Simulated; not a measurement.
# MgTl under changes of volume

One of the cells (23.877 Å³/atom); the others are scaled copies at fixed shape and fractional positions:

```
Tl Mg
1.0
     3.62800    0.00000    0.00000
     0.00000    3.62800    0.00000
     0.00000    0.00000    3.62800
Tl Mg
1 1
Direct
  0.50000 0.50000 0.50000
  0.00000 0.00000 0.00000
```

| Property | Result |
| --- | --- |
| Program | unnamed code |
| Functional | PBEsol |
| Potentials or basis | built-in PAW |
| Cutoff | 420 eV (not typed: the program's choice for these potentials) |
| k mesh | 7 × 7 × 7 |
| Occupations | fermi-dirac, width 0.05 eV |
| Spin | no spin polarisation |

```tsv
volume (Å³/atom)	energy over the lowest point (meV/atom)	pressure (GPa)
22.444	5.30	2.0
22.922	1.13	0.9
23.399	0.00	-0.1
23.877	1.58	-0.9
24.354	5.57	-1.6
24.832	?	?
25.309	19.77	-2.8
```

Q: What does the run at 24.832 Å³/atom give?

A: Energy over the lowest point 11.72 meV/atom; pressure -2.3 GPa.

Worked out: A Birch-Murnaghan fit of order 3 (a polynomial in V^(-2/3)) to the other rows has its minimum at 23.35 Å³/atom with B0 = V·E''(V) = 45 GPa and B' = 4.6. It gives 11.72 meV/atom at 24.832 Å³/atom, against the run's 11.72, and -dE/dV = -2.4 GPa, against -2.3.

Energies are extrapolated to zero smearing.

Caveats: the PAW data sets come from PBE, with cores solved anew for the run's functional, which leaves a small shift of forces and pressure.

Timing: 7 timed runs behind this (PBEsol single point; inputs of 2 atoms) took 0.41 to 0.51 s of wall time each (median 0.43 s), on 2 threads of Intel Xeon 6975P-C (Granite Rapids). Launch command: `dft run input.yaml --threads 2 --pin off --max-ram 5632MiB --backend cpu --events-out ev --progress --plain --runs-dir out`. The hosts were shared with other jobs. The program was a development build.
